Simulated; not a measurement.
# Ce (Ce, fcc): the cost of one run

Computed with an electronic-structure code (DFT at more than one level, as each input shows, unless a step's input says otherwise).

## 1. The starting structure

It takes space group Fm-3m (No. 225, cubic). Conventional cell: a = 5.161 Å, b = 5.161 Å, c = 5.161 Å, α = 90.00°, β = 90.00°, γ = 90.00°. Ce (site symmetry m-3m) is surrounded by 12 Ce at 3.65 Å.

As a file:

```cif
data_structure
_symmetry_space_group_name_H-M 'P 1'
_symmetry_Int_Tables_number 1
_cell_length_a 3.6495
_cell_length_b 3.6495
_cell_length_c 3.6495
_cell_angle_alpha 60.000
_cell_angle_beta 60.000
_cell_angle_gamma 60.000
_cell_volume 34.37
loop_
_atom_site_label
_atom_site_type_symbol
_atom_site_fract_x
_atom_site_fract_y
_atom_site_fract_z
_atom_site_occupancy
Ce1 Ce 0.00000 0.00000 0.00000 1
```

## 2. Relax

input.yaml

```yaml
crystal:
  lattice:
    - [0.0, 2.5806, 2.5806]
    - [2.5806, 0.0, 2.5806]
    - [2.5806, 2.5806, 0.0]
  atoms:
    - { symbol: Ce, position: [0.0, 0.0, 0.0], spin: 1.0 }
hamiltonian:
  xc: pbesol
  pseudopotentials:
    kind: paw
    paw:
      Ce: "pseudopotentials/Ce.paw"
basis:
  ecutwfc: 420
  fft_grid_basis: typed
kpoints:
  mp_grid: { grid: [11, 11, 11], shift: [0, 0, 0] }
magnetization:
  spin_polarized: true
scf:
  occupations: { method: fermi_dirac, width: 0.05 }
relax:
  max_steps: 60
  f_tol: 0.01
  cell: {}
```

What time and memory should one allow on 4 threads of an Arm CPU, shared host?

About 14 s, with a peak of 0.34 GiB.
